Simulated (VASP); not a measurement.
In2Au:

```
Au In
1.0
     0.00000    3.25100    3.25100
     3.25100    0.00000    3.25100
     3.25100    3.25100    0.00000
Au In
1 2
Direct
  0.00000 0.00000 0.00000
  0.75000 0.75000 0.75000
  0.25000 0.25000 0.25000
```

```yaml
Program: VASP 6.6.1
Task: relaxation of cell and atoms
Functional: vdW-DF
Potentials_or_basis: VASP PAW PBE potentials, release 64 (Au, In_d)
Cutoff: 600 eV
k_mesh: 7 × 7 × 7
Occupations: fermi-dirac, width 0.05 eV
Spin: no spin polarisation
```

At the start: pressure 11.1 GPa; volume 22.91 Å³/atom.

Problem. Where does the relaxation end?

Solution. Over 5 steps the energy falls by 124.4 meV/atom and the volume is 27.21 Å³/atom (+18.8 %); space group Fm-3m (No. 225, to 0.05 Å).

Step by step:
```csv
step,energy change (eV),largest force (eV/Å),pressure (GPa),volume (Å³)
1,0.0000,0.0000,11.08,68.72
2,-0.3509,0.0000,-1.62,85.72
3,-0.3731,0.0000,0.07,81.53
4,-0.3730,0.0000,-0.09,81.80
5,-0.3731,0.0000,0.02,81.62
```

Final structure:
```xyz
3
Lattice="0.0000 3.4429 3.4429 3.4429 0.0000 3.4429 3.4429 3.4429 0.0000" Properties=species:S:1:pos:R:3 pbc="T T T"
Au    0.0000    0.0000    0.0000
In    5.1643    5.1643    5.1643
In    1.7214    1.7214    1.7214
```

Caveat: the volume moved by over 15 % at a fixed basis, so the end points are rough; the PAW data sets were made with another functional, which shifts forces and pressure a little; the volume moved by +19 % from the deposited cell, more than functionals usually miss.

Run time: the vdW-DF cell relaxation behind this (3 atoms in its input) needed 8.1 min of wall time on one MPI rank of Intel Xeon 6975P-C (Granite Rapids). Launch command: `mpirun -np 1 vasp_std > vasp.out`. The host was shared, so the time is rough.
